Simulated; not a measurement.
**CdTe: axial (c/a) deformation path**

These are results of an electronic-structure code, DFT PBEsol, scalar-relativistic, plane waves, PAW, not measurements. Settings: plane waves to 420 eV, k-mesh 9×9×6 (Γ-centred), Gaussian smearing 0.05 eV. No spin polarisation. Energies are free energies at this smearing, counted from the undisturbed cell; pressure is positive in compression.

The starting cell (as given, not relaxed at this level; it stands at -1.3 GPa; this wurtzite form isn't the usual structure):

```yaml
crystal:
  lattice:
    - [4.63327, 0.00000, 0.00000]
    - [-2.31663, 4.01253, 0.00000]
    - [0.00000, 0.00000, 7.60243]
  atoms:
    - { symbol: Cd, position: [0.33333, 0.66667, 0.00036] }
    - { symbol: Cd, position: [0.66667, 0.33333, 0.50036] }
    - { symbol: Te, position: [0.33333, 0.66667, 0.37464] }
    - { symbol: Te, position: [0.66667, 0.33333, 0.87464] }
```

At fixed volume and fractional coordinates, lengths along (0.000, 0.000, 1.000) are scaled against those across it; ρ is that ratio over its starting value.

```
    ρ  ΔE (meV/atom) pressure (GPa)
0.850          158.0             1.0
0.920           37.5            -0.7
0.960            8.5            -1.1
1.000            0.0            -1.3
1.100           40.1            -0.7
1.200          132.9             0.7
```

Run times: 6 of the runs behind this (PBEsol single point; inputs of 4 atoms) took 14 to 19 s of wall time each (median 17 s), on one thread (processor not recorded). Launch command: `dft run input.yaml --threads 1 --pin off --max-ram 1228MiB --backend cpu --events-out ev --progress --plain --runs-dir out`. The program was a development build.
